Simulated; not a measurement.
**How fast does Cu move in Si?**

Theory: DFT PBE, scalar-relativistic, plane waves, PAW. Settings: 420 eV cutoff, 2×2×2 k-mesh, shifted by half a step, Gaussian smearing of 0.02 eV, no spin polarisation.

Host crystal, relaxed:

```yaml
crystal:
  lattice:
    - [3.85128, 0.00000, 0.00000]
    - [-1.92564, 3.33531, 0.00000]
    - [0.00000, 0.00000, 6.36502]
  atoms:
    - { symbol: Si, position: [0.33333, 0.66667, 0.06293] }
    - { symbol: Si, position: [0.66667, 0.33333, 0.56293] }
    - { symbol: Si, position: [0.33333, 0.66667, 0.43707] }
    - { symbol: Si, position: [0.66667, 0.33333, 0.93707] }
```

In a supercell of 32 host sites, interstitial Cu hops to an equivalent place, moving 3.21 Å. Climbing-image nudged elastic band at fixed cell; the order of the saddle wasn't checked, and the small cell leaves errors of about a tenth of an eV.

```
image path (Å) E − E(0) (eV)
    0      0.00          0.000
    1      0.54          0.027
    2      1.09          0.073
    3      1.63          0.124
    4      2.18          0.073
    5      2.72          0.027
    6      3.26          0.000
```

Q: What are the barriers forward and back, and what attempt frequency does the shape suggest?

A: Forward 0.12 eV, back 0.12 eV, the ends being level. For a sinusoidal profile E_b sin²(πx/l), with the Cu atom alone moving, ν = (1/l)√(E_b/2m) = 9.6×10¹¹ s⁻¹, far from the customary 10¹³ s⁻¹; a true prefactor needs the vibrations at the minimum and at the saddle.

Q: With ν = 10¹³ s⁻¹, give the forward jump rate along this one path, the wait 1/k for that jump, the diffusivity D ≈ l²k and the distance √(Dt) covered in an hour at 300, 600 and 1000 K, taking the host as solid throughout.

A: k = ν exp(−E_b/k_BT):
```csv
T (K),k (1/s),wait (s),D (cm²/s),√(Dt) in 1 h (nm)
300,8.2×10¹⁰,1.2×10⁻¹¹,8.4×10⁻⁵,5.5×10⁶
600,9.1×10¹¹,1.1×10⁻¹²,9.3×10⁻⁴,1.8×10⁷
1000,2.4×10¹²,4.2×10⁻¹³,2.4×10⁻³,3.0×10⁷
```

D = l²k holds for six equivalent jumps in three dimensions (z l²k/6) and is a scale otherwise. Long-range transport needs a connected net of such jumps, and traps slow it. D is that of an interstitial already there. An error of 0.1 eV in the barrier changes k by a factor of 48 at 300 K and 3.2 at 1000 K.

A run of the PBE path search behind this (33 atoms in its input) took 5.4 min of wall time on 4 threads of Arm Neoverse V2, with a peak memory of 3.1 GiB. Command: `dft run input.yaml --threads 4 --pin off --max-ram 10240MiB --backend cpu --events-out ev --progress --plain --runs-dir out`. The machine was shared, and the program was a development build.
